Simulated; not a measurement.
How far is PAW off for ZrIr?

```
CELL_PARAMETERS angstrom
3.31800 0.00000 0.00000
0.00000 3.31800 0.00000
0.00000 0.00000 3.31800
ATOMIC_POSITIONS crystal
Zr 0.50000 0.50000 0.50000
Ir 0.00000 0.00000 0.00000
```

Atom numbers follow the list: Zr1, Ir2.

Conventional cell: a = 3.318 Å, b = 3.318 Å, c = 3.318 Å, α = 90.00°, β = 90.00°, γ = 90.00°. Zr (atom 1) is surrounded by 8 Ir at 2.87 Å. Ir (atom 2) is surrounded by 8 Zr at 2.87 Å.

The geometry is COD entry 1523583, unchecked; take it as a test cell.

Spin polarisation is left out, and whether a magnetic state lies lower isn't shown here.

Spin–orbit coupling is left out, though it moves levels of the heavy atoms by tenths of an eV or more.

Methods: DFT, PBEsol, PAW with the program's default frozen-core files, scalar-relativistic; DFT, PBEsol, all-electron LAPW, scalar-relativistic.

For PAW: a Γ-centred 10×10×10 k mesh, Fermi–Dirac smearing of 0.05 eV, cutoff 420 eV, no spin polarisation; the PAW files were made with PBE, and the program remakes their frozen cores for this functional. LAPW targets a basis error of 0.25 meV/atom. The runs share mesh, smearing and spin set-up. Plane-wave (PAW) pressures include the program's estimate of the Pulay term.

Stress and pressure are positive in compression.

Levels count from the Fermi level.

PAW results:

```csv
quantity,PAW
pressure (GPa),-8.60
highest filled level at Γ (eV),-2.394
lowest empty level at Γ (eV),1.277
highest filled level at R (eV),-0.643
lowest empty level at R (eV),2.690
highest filled level at X (eV),-0.193
lowest empty level at X (eV),0.521
```

Task: What does LAPW (all electrons) give for the same quantities?

Result: 
| quantity | LAPW |
| --- | --- |
| pressure (GPa) | -8.60 |
| highest filled level at Γ (eV) | -2.394 |
| lowest empty level at Γ (eV) | 1.277 |
| highest filled level at R (eV) | -0.644 |
| lowest empty level at R (eV) | 2.691 |
| highest filled level at X (eV) | -0.193 |
| lowest empty level at X (eV) | 0.521 |

Run times: of two timed runs behind this (inputs of 2 atoms), the shorter took 14 s of wall time and the longer 47 s, on one thread of Arm Neoverse V2. Launch command: `dft run input.yaml --threads 1 --pin off --max-ram 3072MiB --backend cpu --events-out ev --progress --plain --runs-dir out`. The hosts were shared, and the program was a development build.
